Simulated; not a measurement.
# GdPd3 (Pm-3m): further runs

The runs below take GdPd3 through band structure, with LDA, PBEsol, PBE.

Everything below comes from runs of the program. Logs are shortened: lines on timing, memory, paths and dates and some standing lists are left out, and cuts for length are marked.

## Step 1: Starting point

The structure is cubic, space group Pm-3m (No. 221). The conventional cell has a = 4.080 Å, b = 4.080 Å, c = 4.080 Å, α = 90.00°, β = 90.00°, γ = 90.00°. Gd (site symmetry m-3m) has 12 Pd at 2.88 Å as nearest neighbours. Around Pd (site symmetry 4/mmm) lie 4 Gd at 2.88 Å and 8 Pd at 2.88 Å.

## Step 2: Band structure, LDA, non-collinear spin, ferromagnetic start, spin-orbit coupling

input.yaml

```yaml
crystal:
  lattice:
    - [4.08, 0.0, 0.0]
    - [0.0, 4.08, 0.0]
    - [0.0, 0.0, 4.08]
  atoms:
    - { symbol: Gd, position: [0.0, 0.0, 0.0], spin: 6.999, spin_axis: [4.041, 4.041, 4.041] }
    - { symbol: Pd, position: [0.5, 0.5, 0.0] }
    - { symbol: Pd, position: [0.5, 0.0, 0.5] }
    - { symbol: Pd, position: [0.0, 0.5, 0.5] }
hamiltonian:
  xc: lda
  pseudopotentials: { kind: paw_fr }
magnetization:
  noncollinear: true
  spin_orbit: true
kpoints:
  mp_grid: { grid: [5, 5, 5] }
  band_path:
    path:
      - [[0.0, 0.0, 0.0], [0.0, 0.5, 0.0], [0.5, 0.5, 0.0], [0.0, 0.0, 0.0], [0.5, 0.5, 0.5], [0.0, 0.5, 0.0]]
      - [[0.5, 0.5, 0.0], [0.5, 0.5, 0.5]]
    npoints: 14
scf:
  occupations: { method: fermi_dirac, width: 0.05 }
  n_extra_bands: 10
output:
  forces: true
  stress: true
  eigenvalues: true
  fatbands: true
```

Potentials or basis: built-in PAW.

On the command line:

```
$ dft run input.yaml --threads 2 --pin off --max-ram 5632MiB --backend cpu --events-out ev --progress --plain --runs-dir out
```

The program printed:

```text
Warning: output.stress: scf.convergence.dr2_threshold = 1e-7 eV (the SCF's general default) is looser than the 4e-10 eV advised for a printed stress (1e-10 eV for each atom of the cell: 4). What an SCF threshold leaves in a stress goes as its square root, and in the free energy as the threshold itself, and one threshold admits the most on a small cell: of the crystals measured, under no hybrid functional and no lock of the moments, on runs that ended without the residual-converged pass, on stresses that held no estimate of that error, the worst erred by over 100 MPa in a component at 1e-7 eV an atom and by under 5 at 1e-10. Set scf.convergence.dr2_threshold to 4e-10 eV or tighter. The threshold is an SCF's pass mark: one that does not reach it within its budget of iterations ends unconverged, or closes short of it on a stop that the run arms, and scf.convergence.dr2_threshold's page says what that costs each kind of run
Warning: RAYON_NUM_THREADS=2 ignored (pool sized by the plan → 2); use --threads N
Gd: projections on atomic orbitals take those of the free atom [Kr 4d10] 4f7 5s2 5p6 5d1 6s2, of charge +0.00 (hamiltonian.pseudopotentials.projection_atoms); the dataset's partial waves leave at most 3.2e-4 of an orbital's norm unspanned inside its sphere
scf.n_extra_bands = 10 over 72 filled bands (N_el = 72.0): the run solves 82 bands
Engine: dft, x86_64-unknown-linux-gnu
Pseudopotentials: kind: paw_fr
Pseudopotential: Gd, paw_fr, valence charge 18, recommended cutoff 420 eV (normal), Gd.paw#standard-fr
Pseudopotential: Pd, paw_fr, valence charge 18, recommended cutoff 420 eV (normal), Pd.paw#standard-fr
Functional definition: SPW92
  exchange = slater_x
  correlation = pw_c
Crystal: 4 atoms, lattice volume = 67.917 Å³
Basis set: ecut = 420 eV, 1357 PW (Γ)
Bands: 82, of which v1, the nominal top of the filled ones, is band 72 counted from 1 (71 counted from 0)
Symmetry: 6 space group operations + 6 with time reversal
[... 63 lines left out ...]
  E_vpaw       = -1107.812689  (= ΣTr[D̂ρ^β])
  E_aug_tail   = 0.000536  (compensation charges beyond the density's cutoff)
  E_ewald      = -10485.591104
  E_core_change = 3.332922  (= ΣΔE_core)
  E_smearing   = -0.018321  (= −TS)
  E_closure    = 0.000000  (closes the sum)
  Σ components = -29679.803368   (vs F -29679.803368, Δ=0.00e0)
--- Forces (eV/Å), atoms counted from 1 ---
  atom   1  Gd     0.00000000     0.00000000     0.00000000
  atom   2  Pd    -0.00000000     0.00000000     0.00000000
  atom   3  Pd    -0.00000000    -0.00000000    -0.00000000
  atom   4  Pd     0.00000000    -0.00000000    -0.00000000
  max |Σ_I F_I| component: 2.06e-18 eV/Å
--- Stress (GPa, compression-positive) ---
       -5.805824       0.006189       0.006189
        0.006189      -5.805824       0.006189
        0.006189       0.006189      -5.805824
  P = ⅓ Tr σ = -5.8058 GPa (-58.058 kbar)
--- Band table (eV; the first three rows and the last of 19) ---
  k-point 0: bands = ["-65.3316", "-65.3245", "-65.3025", "-65.3025", "-65.2954", "-65.2954", "-34.2884", "-34.2884", "-34.2857", "-34.2857", "-34.2033", "-34.2007", "-29.7983", "-29.7980", "-29.7958", "-29.7953", "-29.7599", "-29.7573", "-29.7563", "-29.7539", "-29.6030", "-29.6008", "-29.5983", "-29.5964", "-25.3575", "-22.4855", "-5.4548", "-4.7591", "-1.6431", "-0.6862", "-0.0945", "0.3877", "12.1096", "12.2864", "13.5306", "13.5307", "13.6476", "13.6476", "13.9597", "14.0032", "14.0188", "14.0215", "14.0516", "14.0943", "14.1079", "14.1203", "14.8105", "14.9107", "15.0026", "15.1264", "15.2169", "15.3450", "15.4670", "16.0073", "16.0248", "16.0418", "16.0639", "16.2939", "16.3105", "17.4510", "17.4510", "17.4744", "17.4744", "17.9492", "17.9579", "18.2804", "18.2827", "18.4519", "18.4551", "18.4567", "18.4598", "19.7002", "19.7687", "19.8849", "20.0091", "20.0634", "20.1239", "20.2767", "22.1106", "22.1106", "22.2075", "22.2632"]
  k-point 1: bands = ["-65.3291", "-65.3221", "-65.3049", "-65.3025", "-65.2979", "-65.2954", "-34.2884", "-34.2857", "-34.2813", "-34.2787", "-34.2106", "-34.2080", "-29.7965", "-29.7941", "-29.7921", "-29.7897", "-29.7585", "-29.7561", "-29.7481", "-29.7452", "-29.6179", "-29.6137", "-29.6055", "-29.6016", "-25.3527", "-22.4804", "-5.4727", "-4.7787", "-1.6774", "-0.7256", "-0.1388", "0.3435", "12.6144", "12.7993", "13.8007", "13.8316", "13.9462", "13.9544", "14.1542", "14.1873", "14.2367", "14.2656", "14.2947", "14.3015", "14.3763", "14.3889", "14.8155", "14.9248", "14.9854", "15.1406", "15.1944", "15.3497", "15.4395", "15.9070", "15.9221", "16.1879", "16.1980", "16.4084", "16.4158", "17.2428", "17.2584", "17.4269", "17.4753", "17.6424", "17.6539", "17.7123", "17.7130", "17.7798", "17.7876", "18.4033", "18.4116", "19.5441", "19.7807", "19.8871", "19.9494", "19.9769", "20.1056", "20.1561", "20.3142", "20.6581", "21.7565", "21.7955"]
  k-point 2: bands = ["-65.3235", "-65.3164", "-65.3106", "-65.3035", "-65.3025", "-65.2954", "-34.2884", "-34.2858", "-34.2647", "-34.2621", "-34.2276", "-34.2250", "-29.7952", "-29.7925", "-29.7789", "-29.7765", "-29.7657", "-29.7633", "-29.7148", "-29.7114", "-29.6567", "-29.6521", "-29.6128", "-29.6087", "-25.3449", "-22.4722", "-5.5020", "-4.8105", "-1.7324", "-0.7897", "-0.2123", "0.2835", "13.8199", "13.9865", "14.2607", "14.4004", "14.4818", "14.5047", "14.5415", "14.5957", "14.6619", "14.7442", "14.7828", "14.8252", "14.9009", "15.0099", "15.1170", "15.1382", "15.1551", "15.2324", "15.2819", "15.4042", "15.4247", "15.5248", "15.6048", "16.1826", "16.2178", "16.3040", "16.3242", "16.6109", "16.6604", "16.8635", "16.9073", "16.9413", "16.9544", "16.9565", "17.1306", "17.5844", "17.6230", "17.6335", "17.6449", "18.4025", "18.4110", "19.8512", "19.9643", "20.0465", "20.1647", "20.2213", "20.3514", "20.4311", "20.7612", "20.7779"]
  k-point 18: bands = ["-65.3140", "-65.3112", "-65.3112", "-65.3069", "-65.3041", "-65.3041", "-34.2653", "-34.2646", "-34.2620", "-34.2613", "-34.2553", "-34.2529", "-29.8475", "-29.8449", "-29.7481", "-29.7473", "-29.7464", "-29.7458", "-29.7387", "-29.7345", "-29.6254", "-29.6240", "-29.6144", "-29.6130", "-25.3438", "-22.4679", "-5.5208", "-4.8302", "-1.7722", "-0.8288", "-0.2464", "0.2172", "13.8270", "13.9245", "13.9659", "13.9783", "14.0666", "14.0815", "14.2830", "14.4306", "14.7872", "14.8723", "14.9995", "15.0505", "15.1816", "15.2716", "15.3476", "15.4631", "15.4862", "15.5833", "15.6225", "15.8469", "15.8561", "16.0683", "16.1327", "16.2485", "16.2707", "16.4265", "16.4411", "16.5421", "16.5461", "16.5658", "16.5720", "17.4849", "17.4974", "17.6214", "17.6336", "17.9228", "18.0476", "18.1042", "18.1165", "19.7201", "19.7737", "19.8551", "19.9225", "20.0359", "20.1593", "20.1873", "20.3996", "20.4911", "20.6490", "20.6964"]
```

It took 72 s on 2 threads of Intel Xeon Platinum 8375C at 2.90GHz (Ice Lake), shared host; peak memory 0.9 GiB.

Results:

```
Free energy            : -29679.8034 eV
Pressure               : -5.8 GPa
Band gap on the k mesh : none (metal or under the smearing width)
Net moment             : 7.06 μB per cell
Absolute moment        : 7.06 μB per cell
```

Levels at the corners of the path, in eV from the Fermi level:
```csv
point,band 67,band 68,band 69,band 70,band 71,band 72,band 73,band 74,band 75,band 76
Γ,-0.10,0.07,0.07,0.07,0.08,1.32,1.38,1.50,1.63,1.68
X,-1.35,-1.32,-1.30,-0.80,-0.73,0.02,0.03,1.48,1.60,1.69
M,-1.66,-1.59,-1.28,-1.23,-1.22,-0.85,-0.49,1.45,1.55,1.68
Γ,-0.10,0.07,0.07,0.07,0.08,1.32,1.38,1.50,1.63,1.68
R,-0.25,-0.25,-0.25,0.46,0.91,1.37,1.39,1.53,1.72,1.76
X,-1.35,-1.32,-1.30,-0.80,-0.73,0.02,0.03,1.48,1.60,1.69
M,-1.66,-1.59,-1.28,-1.23,-1.22,-0.85,-0.49,1.45,1.55,1.68
R,-0.25,-0.25,-0.25,0.46,0.91,1.37,1.39,1.53,1.72,1.76
```

Moments on the atoms (μB; x, y, z):
```
Gd  3.81 3.81 3.81
Pd  0.01 0.01 0.01
Pd  0.01 0.01 0.01
Pd  0.01 0.01 0.01
```

Caveat: without U or exact exchange the f levels are misplaced, which can close gaps and shift moments and volumes; the PAW data sets come from PBE, with cores solved anew for the run's functional, which leaves a small shift of forces and pressure; the thresholds are loose for stress.

(Continued in part 2 of 2.)
